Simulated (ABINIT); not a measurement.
# SiTe2 (P-3m1) in ABINIT: band structure with PBEsol

Aim: the band structure of SiTe2 with PBEsol.

Program: ABINIT 10.8.3 (patched build). These are calculated values, not measurements. Logs are shortened: lines on timing, memory, paths and dates and some standing lists are left out, and cuts for length are marked. The log counts tension as positive stress, the text compression.

## 1. Starting point

Symmetry: P-3m1, No. 164, trigonal system. Conventional cell: a = 3.800 Å, b = 3.800 Å, c = 7.079 Å, α = 90.00°, β = 90.00°, γ = 120.00°. Te (site symmetry 3m) has 3 Si at 2.72 Å as nearest neighbours. Si (site symmetry -3m) has 6 Te at 2.72 Å as nearest neighbours.

The cell comes from a database or a generator and needn't be the stable form of this composition.

## 2. Band structure, PBEsol

Input file run.abi:

```
# Datasets: ground state, then fixed potential
ndtset 2

# Pseudopotentials
pp_dirpath "./"
pseudos "Te.upf, Si.upf"

# Structure
acell 3*1.0
rprim
     7.1818481484     0.0000000000     0.0000000000
    -3.5909240741     6.2196629426     0.0000000000
     0.0000000000     0.0000000000    13.3775345086
ntypat 2
znucl 52 14
natom 3
typat 1 1 2
xcart
     3.5909240746     2.0732209806     3.0312369484
    -0.0000000003     4.1464419619    10.3462975602
     0.0000000000     0.0000000000     0.0000000000

# Plane-wave basis
ecut 40.0

# Exchange and correlation
ixc -116133

# Bands and occupations
occopt 3
tsmear 0.05 eV

# SCF cycle
nstep 100

# Output
iomode 3
prtwf 0
prteig 0
prtebands 0
prtden1 1
prtvha1 1
prtvclmb1 1
prtpot1 1
prtelf1 1

# Dataset 1
kptopt1 1
ngkpt1 8 8 4
nshiftk1 1
shiftk1 0.0 0.0 0.0
nband1 22
tolvrs1 1.0e-10

# Dataset 2: bands along G-M-K-G-A-L-H-A
iscf2 -2
getden2 1
nband2 28
nbdbuf2 4
tolwfr2 1.0e-11
kptopt2 -7
ndivsm2 8
prteig2 1
kptbounds2
     0.0000000000     0.0000000000     0.0000000000
     0.5000000000     0.0000000000     0.0000000000
     0.3333333333     0.3333333333     0.0000000000
     0.0000000000     0.0000000000     0.0000000000
     0.0000000000     0.0000000000     0.5000000000
     0.5000000000     0.0000000000     0.5000000000
     0.3333333333     0.3333333333     0.5000000000
     0.0000000000     0.0000000000     0.5000000000
```

Potentials or basis: PseudoDojo NC SR PBEsol v0.4.1 standard.

Launch:

```
$ abinit run.abi > log 2>&1
```

run.abo:

```text
.Version 10.8.3 of ABINIT
 DATASET    1 : space group P-3 m 1 (#164); Bravais hP (primitive hexag.)
================================================================================
 Values of the parameters that define the memory need for DATASET  1.
     intxc =       0    ionmov =       0      iscf =       7    lmnmax =       6
     lnmax =       6     mgfft =      80  mpssoang =       3    mqgrid =    3809
     natom =       3  nloc_mem =       1    nspden =       1   nspinor =       1
    nsppol =       1      nsym =      12    n1xccc =    2501    ntypat =       2
    occopt =       3   xclevel =       2
       mpw =        7254          nfft =      162000          nkpt =          35
================================================================================
================================================================================

 DATASET    2 : space group P-3 m 1 (#164); Bravais hP (primitive hexag.)
================================================================================
 Values of the parameters that define the memory need for DATASET  2.
     intxc =       0    ionmov =       0      iscf =      -2    lmnmax =       6
     lnmax =       6     mgfft =      80  mpssoang =       3    mqgrid =    3809
     natom =       3  nloc_mem =       1    nspden =       1   nspinor =       1
    nsppol =       1      nsym =      12    n1xccc =    2501    ntypat =       2
    occopt =       3   xclevel =       2
       mpw =        7248          nfft =      162000          nkpt =         103
================================================================================
================================================================================

--------------------------------------------------------------------------------
------------- Echo of variables that govern the present computation ------------
--------------------------------------------------------------------------------
 -outvars: echo values of preprocessed input variables --------
            acell      1.0000000000E+00  1.0000000000E+00  1.0000000000E+00 Bohr
              amu      1.27600000E+02  2.80855000E+01
             ecut      4.00000000E+01 Hartree
           getden1          0
           getden2          1
             iscf1          7
             iscf2         -2
                       outvar_i_n : Printing only first  50 k-points.
              ixc     -116133
           jdtset        1    2
                       outvar_i_n : Printing only first  50 k-points.
           kptopt1          1
           kptopt2         -7
         kptrlatt        8    0    0      0    8    0      0    0    4
          kptrlen1     5.35101380E+01
          kptrlen2     3.00000000E+01
            natom           3
            nband1         22
            nband2         28
           nbdbuf1          0
           nbdbuf2          4
           ndtset           2
           ndivsm1          0
           ndivsm2          8
            ngfft          45      45      80
             nkpt1         35
             nkpt2        103
            nstep         100
             nsym          12
           ntypat           2
           occopt           3
        prtebands           0
           prteig1          0
           prteig2          1
           prtelf1          1
           prtelf2          0
           prtpot1          1
           prtpot2          0
         prtvclmb1          1
         prtvclmb2          0
           prtvha1          1
           prtvha2          0
            prtwf           0
            rprim      7.1818481484E+00  0.0000000000E+00  0.0000000000E+00
                      -3.5909240741E+00  6.2196629426E+00  0.0000000000E+00
                       0.0000000000E+00  0.0000000000E+00  1.3377534509E+01
           shiftk1     0.00000000E+00  0.00000000E+00  0.00000000E+00
           shiftk2     5.00000000E-01  5.00000000E-01  5.00000000E-01
          spgroup         164
           tolvrs1     1.00000000E-10
           tolvrs2     0.00000000E+00
           tolwfr1     0.00000000E+00
           tolwfr2     1.00000000E-11
           tsmear      1.83746611E-03 Hartree
            typat      1  1  2
[... 211 lines left out ...]

 mkfilename : getden/=0, take file _DEN from output of DATASET   1.

 Real(R)+Recip(G) space primitive vectors, cartesian coordinates (Bohr,Bohr^-1):
 R(1)=  7.1818481  0.0000000  0.0000000  G(1)=  0.1392399  0.0803902  0.0000000
 R(2)= -3.5909241  6.2196629  0.0000000  G(2)=  0.0000000  0.1607804  0.0000000
 R(3)=  0.0000000  0.0000000 13.3775345  G(3)=  0.0000000  0.0000000  0.0747522
 Unit cell volume ucvol=  5.9755674E+02 bohr^3
 Angles (23,13,12)=  9.00000000E+01  9.00000000E+01  1.20000000E+02 degrees

 getcut: wavevector=  0.0000  0.0000  0.0000  ngfft=  45  45  80
         ecut(hartree)=     40.000   => boxcut(ratio)=   2.10048
--------------------------------------------------------------------------------

================================================================================
 Non-SCF case, kpt    1 (  0.00000  0.00000  0.00000), residuals and eigenvalues=
  1.74E-12  3.81E-12  5.44E-12  9.92E-12  5.07E-12  2.95E-12  4.95E-12  3.52E-12
  3.73E-12  4.84E-12  1.44E-12  5.78E-12  5.50E-12  8.37E-13  3.82E-12  2.64E-12
  7.11E-12  1.30E-12  7.71E-12  6.65E-12  2.50E-12  3.78E-12  1.68E-12  5.44E-12
  2.85E-11  1.27E-08  6.35E-08  1.91E-08
 -1.1927E+00 -1.1927E+00 -1.1927E+00 -1.1927E+00 -1.1910E+00 -1.1910E+00
 -1.1909E+00 -1.1909E+00 -1.1906E+00 -1.1905E+00 -3.4181E-01 -2.6974E-01
 -8.1657E-02  1.1764E-01  1.2941E-01  1.2941E-01  1.4919E-01  1.4919E-01
  1.8534E-01  2.6467E-01  2.7418E-01  2.7418E-01  3.3124E-01  3.9830E-01
  3.9830E-01  4.5109E-01  4.5620E-01  4.8853E-01
 Non-SCF case, kpt    2 (  0.02941  0.00000  0.00000), residuals and eigenvalues=
  1.38E-12  2.37E-12  3.03E-12  1.24E-12  1.71E-12  1.06E-12  1.31E-12  1.34E-12
  1.72E-12  2.30E-12  8.99E-12  2.14E-12  7.54E-12  9.94E-12  6.94E-12  1.34E-12
  1.67E-12  1.74E-12  2.09E-12  8.44E-12  7.53E-12  8.08E-12  3.97E-12  7.56E-12
[... 1002 lines left out ...]
 -1.1909E+00 -1.1909E+00 -1.1905E+00 -1.1905E+00 -3.3915E-01 -2.7589E-01
 -5.6767E-02  5.9572E-02  1.2373E-01  1.2646E-01  1.4932E-01  1.5202E-01
  2.1729E-01  2.6176E-01  2.6865E-01  2.7009E-01  3.8744E-01  3.9449E-01
  4.1096E-01  4.2031E-01  4.7250E-01  4.8387E-01
 Non-SCF case, kpt  103 (  0.00000  0.00000  0.50000), residuals and eigenvalues=
  1.06E-12  3.20E-12  1.26E-12  8.66E-12  3.03E-12  5.90E-12  4.11E-12  5.56E-12
  1.47E-12  1.18E-12  5.19E-12  5.05E-12  8.09E-12  7.99E-12  3.09E-12  1.74E-12
  2.02E-12  9.58E-12  3.67E-12  3.22E-12  4.16E-12  9.25E-12  8.62E-12  5.58E-12
  9.04E-12  3.45E-12  9.86E-08  4.56E-06
 -1.1927E+00 -1.1927E+00 -1.1927E+00 -1.1927E+00 -1.1910E+00 -1.1910E+00
 -1.1909E+00 -1.1909E+00 -1.1906E+00 -1.1905E+00 -3.3952E-01 -2.7617E-01
 -5.6801E-02  5.9310E-02  1.2878E-01  1.2878E-01  1.5107E-01  1.5107E-01
  2.1427E-01  2.5874E-01  2.6937E-01  2.6937E-01  3.9337E-01  3.9337E-01
  4.1016E-01  4.1431E-01  4.7175E-01  4.8859E-01

--- !ResultsGS
iteration_state: {dtset: 2, }
comment   : Summary of ground state results
lattice_vectors:
- [  7.1818481,   0.0000000,   0.0000000, ]
- [ -3.5909241,   6.2196629,   0.0000000, ]
- [  0.0000000,   0.0000000,  13.3775345, ]
lattice_lengths: [   7.18185,    7.18185,   13.37753, ]
lattice_angles: [ 90.000,  90.000, 120.000, ] # degrees, (23, 13, 12)
lattice_volume:   5.9755674E+02
convergence: {deltae:  0.000E+00, res2:  0.000E+00, residm:  9.999E-12, diffor:  0.000E+00, }
etotal    :  -2.13587419E+02
entropy   :   0.00000000E+00
fermie    :   1.52334051E-01
cartesian_stress_tensor: null
pressure_GPa: null
xred      :
- [  6.6667E-01,   3.3333E-01,   2.2659E-01, Te]
- [  3.3333E-01,   6.6667E-01,   7.7341E-01, Te]
- [  0.0000E+00,   0.0000E+00,   0.0000E+00, Si]
cartesian_forces: null
force_length_stats: {min: null, max: null, mean: null, }
...

 Integrated electronic density in atomic spheres:
 ------------------------------------------------
 Atom  Sphere_radius  Integrated_density
    1        2.00000         11.94164486
    2        2.00000         11.94164486
    3        2.00000          1.61466083
================================================================================

 ----iterations are completed or convergence reached----

 Mean square residual over all n,k,spin=   48.268E-13; max=  99.987E-13
 reduced coordinates (array xred) for    3 atoms
       0.666666666667      0.333333333333      0.226591600003
       0.333333333333      0.666666666667      0.773408399997
       0.000000000000      0.000000000000      0.000000000000

 cartesian coordinates (angstrom) at end:
    1      1.90023518487809     1.09710129549632     1.60406151285222
    2      0.00000000003528     2.19420259099264     5.47502488236483
    3      0.00000000000000     0.00000000000000     0.00000000000000
 length scales=  1.000000000000  1.000000000000  1.000000000000 bohr
              =  0.529177210544  0.529177210544  0.529177210544 angstroms
 Eigenvalues (hartree) for nkpt= 103  k points:
 kpt#   1, nband= 28, wtk=  1.00000, kpt=  0.0000  0.0000  0.0000 (reduced coord)
  -1.19271   -1.19271   -1.19270   -1.19270   -1.19103   -1.19103   -1.19093   -1.19093
  -1.19056   -1.19050   -0.34181   -0.26974   -0.08166    0.11764    0.12941    0.12941
   0.14919    0.14919    0.18534    0.26467    0.27418    0.27418    0.33124    0.39830
   0.39830    0.45109    0.45620    0.48853
 kpt#   2, nband= 28, wtk=  1.00000, kpt=  0.0294  0.0000  0.0000 (reduced coord)
  -1.19271   -1.19271   -1.19270   -1.19269   -1.19103   -1.19103   -1.19093   -1.19093
  -1.19056   -1.19050   -0.34143   -0.26946   -0.08146    0.11761    0.12231    0.12683
   0.14764    0.15095    0.19026    0.26751    0.27266    0.27455    0.33221    0.39515
   0.39940    0.45125    0.45799    0.48748
 kpt#   3, nband= 28, wtk=  1.00000, kpt=  0.0588  0.0000  0.0000 (reduced coord)
  -1.19271   -1.19270   -1.19270   -1.19269   -1.19103   -1.19103   -1.19094   -1.19093
  -1.19056   -1.19050   -0.34027   -0.26862   -0.08091    0.10705    0.11745    0.12093
   0.14146    0.15435    0.20136    0.26630    0.27572    0.27730    0.33502    0.38784
   0.40253    0.44716    0.46280    0.48480
 kpt#   4, nband= 28, wtk=  1.00000, kpt=  0.0882  0.0000  0.0000 (reduced coord)
  -1.19271   -1.19269   -1.19269   -1.19267   -1.19104   -1.19103   -1.19094   -1.19093
[... 484 lines left out ...]
  -1.19271   -1.19270   -1.19270   -1.19269   -1.19103   -1.19102   -1.19094   -1.19094
  -1.19055   -1.19051   -0.33804   -0.27504   -0.05670    0.06034    0.11220    0.11928
   0.14550    0.15265    0.22398    0.26654    0.26793    0.27511    0.37740    0.39713
   0.41345    0.42974    0.47412    0.47545
 kpt# 102, nband= 28, wtk=  1.00000, kpt=  0.0167  0.0167  0.5000 (reduced coord)
  -1.19271   -1.19271   -1.19270   -1.19269   -1.19102   -1.19102   -1.19094   -1.19094
  -1.19055   -1.19051   -0.33915   -0.27589   -0.05677    0.05957    0.12373    0.12646
   0.14932    0.15202    0.21729    0.26176    0.26865    0.27009    0.38744    0.39449
   0.41096    0.42031    0.47250    0.48387
 kpt# 103, nband= 28, wtk=  1.00000, kpt=  0.0000  0.0000  0.5000 (reduced coord)
  -1.19271   -1.19271   -1.19270   -1.19270   -1.19102   -1.19102   -1.19094   -1.19094
  -1.19055   -1.19051   -0.33952   -0.27617   -0.05680    0.05931    0.12878    0.12878
   0.15107    0.15107    0.21427    0.25874    0.26937    0.26937    0.39337    0.39337
   0.41016    0.41431    0.47175    0.48859

== END DATASET(S) ==============================================================
================================================================================

 -outvars: echo values of variables after computation  --------
            acell      1.0000000000E+00  1.0000000000E+00  1.0000000000E+00 Bohr
           etotal1    -2.1358741880E+02
            fcart1    -2.7494406122E-28 -1.0101574493E-28  2.0340869042E-03
                       3.2493389053E-28  7.2154103521E-29 -2.0340869042E-03
                      -4.9989829313E-29  2.8861641411E-29 -0.0000000000E+00
            rprim      7.1818481484E+00  0.0000000000E+00  0.0000000000E+00
                      -3.5909240741E+00  6.2196629426E+00  0.0000000000E+00
                       0.0000000000E+00  0.0000000000E+00  1.3377534509E+01
           strten1     7.1116804078E-05  7.1116804176E-05  1.0251145119E-06
                       0.0000000000E+00  0.0000000000E+00 -1.3328404745E-13
           xangst      1.9002351849E+00  1.0971012955E+00  1.6040615129E+00
                       3.5278569967E-11  2.1942025910E+00  5.4750248824E+00
                       0.0000000000E+00  0.0000000000E+00  0.0000000000E+00
             xred      6.6666666667E-01  3.3333333333E-01  2.2659160000E-01
                       3.3333333333E-01  6.6666666667E-01  7.7340840000E-01
                       0.0000000000E+00  0.0000000000E+00  0.0000000000E+00
 Calculation completed.
```

Wall time 6.5 min (1 thread of Intel Xeon 6975P-C (Granite Rapids), shared host); peak memory 0.39 GiB.

Results:

- Free energy: -5812.0098 eV
- Pressure: -1.4 GPa
- Largest force: 0.105 eV/Å
- Band gap on the k mesh: none (metal or under the smearing width)
- Valence electrons inside the program's atomic spheres: Te 11.94; Si 1.61

Forces on the atoms (eV/Å):
```
Te   0.000  0.000  0.105
Te   0.000  0.000 -0.105
Si   0.000  0.000  0.000
```

Levels at the corners of the path, in eV from the Fermi level:
```tsv
point	band 16	band 17	band 18	band 19	band 20	band 21
Γ	-0.62	-0.09	-0.09	0.90	3.06	3.32
M	-2.83	-1.73	-0.46	-0.18	2.84	3.92
K	-4.22	-1.72	-1.72	0.34	4.88	4.88
Γ	-0.62	-0.09	-0.09	0.90	3.06	3.32
A	-0.64	-0.03	-0.03	1.69	2.90	3.18
L	-2.63	-1.21	-0.69	-0.62	2.69	3.55
H	-4.36	-1.04	-1.04	1.04	3.43	3.43
A	-0.64	-0.03	-0.03	1.69	2.90	3.18
```

Caveat: spin-orbit coupling is left out, which moves the levels of the heavy elements; this functional lacks dispersion, which binds the layers, so the pressure and a relaxed spacing across them are unreliable.
